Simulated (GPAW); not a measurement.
A run of GPAW 26.7.0 is set up as follows.

run.py

```python
from ase.dft.bandgap import bandgap
from ase.io import read, write
from ase.units import GPa
from gpaw import GPAW, PW

atoms = read('HoSb.cif')
atoms.set_initial_magnetic_moments([4.0, 0.0])

calc = GPAW(mode=PW(800),
            xc='PBE',
            kpts={'size': (5, 5, 5), 'gamma': True},
            occupations={'name': 'fermi-dirac', 'width': 0.05},
            nbands=33,
            convergence={'density': 1e-05, 'energy': 1e-05},
            maxiter=60,
            txt='gpaw.txt')
atoms.calc = calc
energy = atoms.get_potential_energy()
forces = atoms.get_forces()
stress = atoms.get_stress()
calc.write('gs.gpw')
write('result.traj', atoms)
print(f'Energy: {energy:.6f} eV')
print('Forces (eV/A):')
print(forces.round(4))
print('Stress (GPa):', (stress / GPa).round(3))
print('Moments:', calc.get_magnetic_moments().round(3))
print('Fermi level:', round(calc.get_fermi_level(), 4), 'eV')
print(f'Gap: {bandgap(calc)[0]:.4f} eV, direct: {bandgap(calc, direct=True)[0]:.4f} eV')
```

File HoSb.cif:

```cif
data_HoSb
_cell_length_a 4.33456457
_cell_length_b 4.33456457
_cell_length_c 4.33456457
_cell_angle_alpha 60.00000000
_cell_angle_beta 60.00000000
_cell_angle_gamma 60.00000000
_space_group_name_H-M_alt 'P1'
_space_group_name_Hall 'P 1'
_space_group_IT_number 1
loop_
_space_group_symop_operation_xyz
'x,y,z'
loop_
_atom_site_label
_atom_site_type_symbol
_atom_site_symmetry_multiplicity
_atom_site_Wyckoff_symbol
_atom_site_fract_x
_atom_site_fract_y
_atom_site_fract_z
_atom_site_occupancy
Ho1 Ho 1 a 0.0000000000 0.0000000000 0.0000000000 1
Sb1 Sb 1 a 0.5000000000 0.5000000000 0.5000000000 1
```

Potentials or basis: GPAW PAW data sets (gpaw-data 1.2.1), pw.

Command:

```sh
$ OMP_NUM_THREADS=1 python run.py
```

**Question.** Predict the net moment.

**Answer.** 3.73 μB per cell.

**Question.** What does it give for the band gap on the k mesh?

**Answer.** None (metal or under the smearing width).

Caveat: one-centre terms of the f shell are cut off; the magnetic or orbital state may not be the lowest; spin-orbit coupling is left out, which moves the levels of the heavy elements; without U or exact exchange the f levels are misplaced, which can close gaps and shift moments and volumes. The state reached can hang on the start; a lower one may exist.

Timing: the PBE single point behind this (2 atoms in its input) needed 85 s of wall time on one thread of Arm Neoverse V1. The host was shared, so the time is rough.
